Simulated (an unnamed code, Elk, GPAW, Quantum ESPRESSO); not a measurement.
# PtCu3: energy against volume and a worked fit

It takes space group Pm-3m (No. 221, cubic). Conventional cell: a = 3.710 Å, b = 3.710 Å, c = 3.710 Å, α = 90.00°, β = 90.00°, γ = 90.00°. Pt (site symmetry m-3m) is surrounded by 12 Cu at 2.62 Å. Cu (site symmetry 4/mmm) has 4 Pt at 2.62 Å and 8 Cu at 2.62 Å as nearest neighbours.

The cell was scaled at fixed shape and fractions and run with Elk, all-electron APW+lo, large basis; PBEsol, k mesh 7 × 7 × 7 on the cell of 4 atoms, fermi-dirac occupations of 0.05 eV, no spin polarisation, no spin-orbit coupling. Energies are those that the program minimises, any entropy of the smearing included. For a metal such a mesh isn't converged to the digits shown.

```csv
V (Å³/atom),energy over the lowest row (meV/atom)
12.0002,5.66
12.2556,0.00
12.5109,1.11
12.7662,8.21
13.0215,20.60
13.2769,?
13.5322,58.68
```

Task: Fit the third-order Birch-Murnaghan form, give V0, B0 and B′, and predict the energy left open.

Result: With y = (V0/V)^(2/3), E = E0 + (9 V0 B0/16) [(y - 1)³ B′ + (y - 1)² (6 - 4y)]. Least squares through the rows shown give V0 = 12.3374 Å³/atom, E0 = -0.35 meV, B0 = 197.5 GPa (1 eV/Å³ = 160.218 GPa) and B′ = 5.15, with a largest miss of 0.02 meV. At V = 13.2769 the form with these constants gives 37.59 meV; the run gave 37.58 meV an atom. Other set-ups at this level, from all their volumes (Å³/atom, GPa): GPAW, PAW data sets generated for this functional: V0 12.453, B0 193.2; the unnamed code, all-electron LAPW, scalar-relativistic: V0 12.343, B0 197.8; Quantum ESPRESSO, GBRV 1.5 PBEsol: V0 12.364, B0 197.5.

Wall time of the runs with 4 atoms in the input: PBEsol equation of state in the unnamed code, 1.7 min on 2 threads. They ran on various Arm Neoverse and Intel Xeon processors. The hosts were shared with other jobs. The unnamed code was a development build. The version of Quantum ESPRESSO was 7.5.
